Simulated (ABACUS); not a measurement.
The system is SrN2.

```
Sr N
1.0
    -1.90552    1.90552    3.14503
     1.90552   -1.90552    3.14503
     1.90552    1.90552   -3.14503
Sr N
1 2
Direct
  0.00000 0.00000 0.00000
  0.40071 0.40071 0.00000
  0.59929 0.59929 0.00000
```

The cell comes from a database or a generator and needn't be the stable form of this composition.

| Property | Result |
| --- | --- |
| Program | ABACUS 3.10.1 |
| Task | single point |
| Functional | PBE |
| Potentials or basis | PseudoDojo NC SR 0.4.1 PBE standard |
| Cutoff | 1143 eV |
| Density cutoff | 4572 eV |
| Basis | plane waves |
| k mesh | 10 × 10 × 10 |
| Occupations | fermi-dirac, width 0.05 eV |
| Spin | no spin polarisation |

On this cell: pressure 1.4 GPa; largest force 0.282 eV/Å; band gap on the k mesh none (metal or under the smearing width).

The same run follows on a disturbed copy (atoms moved at random, drawn with an rms of 0.05 Å):

```xyz
3
Lattice="-1.9055 1.9055 3.1450 1.9055 -1.9055 3.1450 1.9055 1.9055 -3.1450" Properties=species:S:1:pos:R:3 pbc="T T T"
Sr   -0.0336    0.0111   -0.0312
N    -0.0335    0.0076    2.4979
N    -0.0234   -0.0078    3.7227
```

Question: What does the disturbed cell give?

Answer: The energy (extrapolated to zero smearing) moves by +8.8 meV/atom; pressure 3.4 GPa; largest force 1.878 eV/Å; band gap on the k mesh none (metal or under the smearing width).

Forces on the atoms (eV/Å):
```
Sr   0.023 -0.049 -0.022
N    0.007 -0.003 -1.855
N   -0.030  0.053  1.877
```

Stress tensor (GPa, compression positive):
```
 1.56 -0.01  0.06
-0.01  1.55 -0.09
 0.06 -0.09  7.06
```

Run times: of two timed runs behind this (PBE single point; inputs of 3 atoms), the shorter took 33 s of wall time and the longer 2.4 min, on 4 MPI ranks of Intel Xeon Platinum 8375C (Ice Lake). Launch command: `OMP_NUM_THREADS=1 mpirun -np 4 abacus > log`. The hosts were shared, so the times are rough.
